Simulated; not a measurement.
**Strain response of TaC**

All numbers below come from DFT PBE, scalar-relativistic, plane waves, PAW. (420 eV cutoff, 16×16×12 k-mesh, Gaussian smearing of 0.10 eV, no spin polarisation)

Reference structure (relaxed):

```yaml
crystal:
  lattice:
    - [2.23770, 2.23770, 0.00000]
    - [-2.23770, 2.23770, 0.00000]
    - [0.00000, 0.00000, 4.47540]
  atoms:
    - { symbol: Ta, position: [0.00000, 0.00000, 0.00000] }
    - { symbol: Ta, position: [0.50000, 0.50000, 0.50000] }
    - { symbol: C, position: [0.50000, 0.50000, 0.00000] }
    - { symbol: C, position: [0.00000, 0.00000, 0.50000] }
```

Deformation: shear that moves c along a by the strain times its height over the a-b plane, the cell held and the atoms relaxed, all within the symmetry that the strain leaves. Energies are extrapolated to zero smearing.

Spin–orbit coupling is left out, which can shift energies with elements as heavy as these.

| strain (%) | ΔE (meV/atom) | a (Å) | b (Å) | c (Å) |
| --- | --- | --- | --- | --- |
| +0.0 | 0.0 | 3.165 | 3.165 | 4.475 |
| +2.0 | 2.4 | 3.165 | 3.165 | 4.476 |
| +4.0 | 9.7 | 3.165 | 3.165 | 4.479 |
| +6.0 | 22.0 | 3.165 | 3.165 | 4.483 |
| +8.0 | 39.3 | 3.165 | 3.165 | 4.490 |
| +12.0 | 88.2 | 3.165 | 3.165 | 4.508 |

(1) What stiffness (1/V) d²E/dε² at zero strain does a cubic fit over all points give?

Answers

(1) A cubic fit gives (1/V) d²E/dε² = 181 GPa at zero strain (the shear constant for this plane and direction).

Time and hardware: 6 of the runs behind this (PBE single point; inputs of 4 atoms) took 9.2 to 34 s of wall time each (median 25 s), on one thread of Intel Xeon Platinum 8488C (Sapphire Rapids). Launch command: `dft run input.yaml --threads 1 --pin off --max-ram 2560MiB --backend cpu --events-out ev --progress --plain --runs-dir out`. The hosts were shared, and the program was a development build.
